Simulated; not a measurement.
Input and command of a plane-wave DFT calculation:

```yaml
crystal:
  lattice:
    - [3.8691915625, 0.0, 0.0]
    - [0.0, 3.8691915625, 0.0]
    - [0.0, 0.0, 3.8691915625]
  atoms:
    - { symbol: Na, position: [0.0, 0.0, 0.0] }
    - { symbol: W, position: [0.5, 0.5, 0.5] }
    - { symbol: O, position: [0.5, 0.5, 0.0] }
    - { symbol: O, position: [0.0, 0.5, 0.5] }
    - { symbol: O, position: [0.5, 0.0, 0.5] }
basis:
  ecutwfc: 420
kpoints:
  mp_grid: { grid: [10, 10, 10] }
hamiltonian:
  xc: pbe
scf:
  occupations: { method: gaussian, width: 0.1 }
output:
  forces: true
  stress: true
  eigenvalues: true
```

```bash
dft run input.yaml --threads 1 --pin off --max-ram 2560MiB --backend cpu --events-out ev --progress --plain --runs-dir out
```

Processor: Arm Neoverse V2, 1 thread, on a host shared with other jobs.

Q: How long does it run, and how much memory does it take?

A: About 3.3 s on 1 thread of Arm Neoverse V2, with other jobs on the host, peak memory 0.35 GiB. It solves 26 bands at 56 k points (the mesh reduced by the symmetry that the task leaves, which can be less than the crystal's) with about 1141 plane waves, in 6 SCF iterations.
